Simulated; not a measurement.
## K2HgO2: what changed settings do

The reference input for the program (plane-wave DFT with PAW):

```yaml
crystal:
  lattice:
    - [-1.964, 1.964, 6.94]
    - [1.964, -1.964, 6.94]
    - [1.964, 1.964, -6.94]
  atoms:
    - { symbol: K, position: [0.331, 0.331, 0.0] }
    - { symbol: K, position: [0.669, 0.669, 0.0] }
    - { symbol: Hg, position: [0.0, 0.0, 0.0] }
    - { symbol: O, position: [0.141, 0.141, 0.0] }
    - { symbol: O, position: [0.859, 0.859, 0.0] }
basis:
  ecutwfc: 420
kpoints:
  mp_grid: { grid: [6, 6, 6] }
hamiltonian:
  xc: pbe
scf:
  occupations: { method: gaussian, width: 0.1 }
output:
  forces: true
  stress: true
  eigenvalues: true
```

Command:

```bash
dft run input.yaml --threads 1 --pin off --max-ram 1331MiB --backend cpu --events-out ev --progress --plain --runs-dir out
```

The run converges in 6 SCF iterations on 30 irreducible k-points: pressure 2.19 GPa, largest force 0.454 eV/Å, gap on the sampled k-points 2.27 eV.

These settings were drawn at random to show what each does; none of the numbers is a converged property of the crystal. Each trial's input is given as a difference from the reference's; energies are extrapolated to zero smearing where there is one, and pressure is positive in compression.

Problem. Trial 1:

```diff
 scf:
-  occupations: { method: gaussian, width: 0.1 }
+  occupations: { method: gaussian, width: 0.071 }
```

What does the program give?

Solution. The run converges in 6 SCF iterations on 30 irreducible k-points: the reference's energy to 0.01 meV per atom, pressure 2.19 GPa, largest force 0.454 eV/Å, gap on the sampled k-points 2.27 eV.

Problem. Trial 2:

```diff
 kpoints:
-  mp_grid: { grid: [6, 6, 6] }
+  mp_grid: { grid: [7, 6, 1] }
 scf:
+  n_extra_bands: 2.5
+  max_iter: 74
```

How does this run end?

Solution. The program refuses the input:

```text
Error: YAML parse error: error: line 20 column 18: invalid u64
```

Next try, with these keys changed back:

```diff
 scf:
-  n_extra_bands: 2.5
```

The run converges in 6 SCF iterations on 22 irreducible k-points: energy 4.47 meV per atom above the reference, pressure 2.18 GPa, largest force 0.476 eV/Å, gap on the sampled k-points 2.29 eV. It warns that the mesh lowers the symmetry.

Problem. Trial 3:

```diff
 kpoints:
-  mp_grid: { grid: [6, 6, 6] }
+  mp_grid: { kspacing: 0.83 }
 hamiltonian:
+  dispersion: none
 scf:
+  n_extra_bands: 20
+  max_iter: 80
+  convergence: { dr2_threshold: "1e-8 eV" }
```

How does this run end?

Solution. The run converges in 7 SCF iterations on 6 irreducible k-points: pressure 2.15 GPa, largest force 0.452 eV/Å, gap on the sampled k-points 2.36 eV. It warns that the SCF threshold is loose for the stress.

Problem. Trial 4:

```diff
 basis:
-  ecutwfc: 420
+  ecutwfc: "15 Ry"
 kpoints:
-  mp_grid: { grid: [6, 6, 6] }
+  mp_grid: { grid: [2, 2, 2] }
 scf:
+  n_extra_bands: 8
+  algorithm: direct_min
+  max_iter: 86
```

How does this run end?

Solution. The run converges in 8 SCF iterations on 4 irreducible k-points: energy 4.32 eV per atom above the reference, pressure 6.71 GPa (unreliable at so low a cutoff), largest force 1.896 eV/Å (unreliable too), gap on the sampled k-points 2.52 eV. It warns that the cutoff lies under the recommended one, 420 eV for these potentials.

Problem. Trial 5:

```diff
 basis:
+  ecutrho_ratio: 3
```

What happens?

Solution. The run converges in 6 SCF iterations on 30 irreducible k-points: energy 0.05 meV per atom above the reference, pressure 2.18 GPa, largest force 0.454 eV/Å, gap on the sampled k-points 2.27 eV. It warns that the density cutoff lies under the recommended one.

Problem. Trial 6:

```diff
 hamiltonian:
-  xc: pbe
+  xc: pbesol
```

How does this run end?

Solution. The run converges in 7 SCF iterations on 30 irreducible k-points: pressure -0.36 GPa, largest force 0.135 eV/Å, gap on the sampled k-points 2.22 eV.

Wall times with 5 atoms in the input, where recorded: PBE single point (6 runs), 5.6 to 17 s each; PBEsol single point, 15 s. They ran on one thread (processor not recorded). This isn't a like-for-like benchmark. The program was a development build.
